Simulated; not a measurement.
Input for the program (plane-wave DFT), SrSnO₃:

```yaml
crystal:
  lattice:
    - [4.114859, 0.0, 0.0]
    - [0.0, 4.114859, 0.0]
    - [0.0, 0.0, 4.114859]
  atoms:
    - { symbol: Sr, position: [0.5, 0.5, 0.5] }
    - { symbol: Sn, position: [0.0, 0.0, 0.0] }
    - { symbol: O, position: [0.5, 0.0, 0.0] }
    - { symbol: O, position: [0.0, 0.0, 0.5] }
    - { symbol: O, position: [0.0, 0.5, 0.0] }
basis:
  ecutwfc: 420
kpoints:
  mp_grid: { grid: [4, 4, 4] }
hamiltonian:
  xc: pbe
scf:
  occupations: { method: tetrahedron_uncorrected }
  max_iter: 30
  convergence: { dr2_threshold: "1e-4 eV" }
output:
  forces: true
  stress: true
  eigenvalues: true
```

Command:

```bash
dft run input.yaml --threads 1 --pin off --max-ram 1331MiB --backend cpu --events-out ev --progress --plain --runs-dir out
```

From the log (HF is the Harris–Foulkes energy, dr2 the density residual in eV):

```text
Warning: scf.convergence.dr2_threshold = 1e-4 eV is looser than this run's default, which is 1e-7 eV or tighter. The error in the forces grows as the threshold's square root, so leave the key out unless less accurate forces are enough
Warning: output.stress: scf.convergence.dr2_threshold = 1e-4 eV is looser than the 5e-10 eV advised for a printed stress (1e-10 eV for each atom of the cell: 5). What an SCF threshold leaves in a stress goes as its square root, and in the free energy as the threshold itself …
band count auto-derived: 27 (N_el = 42.0; filled up to band 21; 26 by the electrons, moments and atoms)
Pseudopotential: Sr, paw, valence charge 10, recommended cutoff 420 eV (normal)
Pseudopotential: Sn, paw, valence charge 14, recommended cutoff 420 eV (normal)
Pseudopotential: O, paw, valence charge 6, recommended cutoff 420 eV (normal)
Crystal: 5 atoms, lattice volume = 69.673 Å³
Basis set: ecut = 420 eV, 1357 PW (Γ), exchange–correlation on 60×60×60 points (8 copies of the dense FFT grid, shifted against one another)
Bands: 27, of which v1, the nominal top of the filled ones, is band 21 counted from 1 (20 counted from 0)
Symmetry: 48 space group operations
Space group: Pm-3m (ITA 221), of the structure as read, at distance tolerance 4.1e-5 Å
k-points: 10 of 64
Initial density: superposition of atomic densities, corrected by the library's trained network
SCF iter   1: HF=-11274.072222 eV  Δρ=1.05e-3  dr2=4.61e-4
SCF iter   2: HF=-11274.076327 eV  Δρ=1.26e-3  dr2=1.24e-3
SCF iter   3: HF=-11274.076165 eV  Δρ=6.67e-4  dr2=4.44e-4
SCF iter   4: F=-11274.076079 eV  HF=-11274.076146 eV  Δρ=2.81e-4  dr2=8.85e-5
SCF iter   5: F=-11274.076111 eV  HF=-11274.076128 eV  Δρ=1.24e-4  dr2=1.82e-5
SCF iter   6: F=-11274.076117 eV  HF=-11274.076123 eV  Δρ=7.95e-5  dr2=7.03e-6
SCF 1 converged in 6 iterations: F = -11274.076117 eV  dr2 = 7.03e-6
SCF converged after 6 iterations
Free energy (F): -11274.076117 eV
E sigma→0 (E₀):  -11274.076117 eV
Fermi energy:    9.037954 eV
--- Forces (eV/Å), atoms counted from 1 ---
  atom   1  Sr    -0.00000000     0.00000000    -0.00000000
  atom   2  Sn    -0.00000000    -0.00000000    -0.00000000
  atom   3  O     -0.00000000    -0.00000000    -0.00000000
  atom   4  O      0.00000000     0.00000000     0.00000000
  atom   5  O      0.00000000     0.00000000     0.00000000
--- Stress (GPa, compression-positive) ---
       -0.865875       0.000000       0.000000
        0.000000      -0.865875       0.000000
        0.000000       0.000000      -0.865875
  P = ⅓ Tr σ = -0.8659 GPa (-8.659 kbar)
```

Settings here are deliberately varied, not converged.

Of two timed runs behind this (PBE single point; inputs of 5 atoms), the shorter needed 5.8 s of wall time and the longer 6.3 s, on one thread (processor not recorded). The program was a development build.
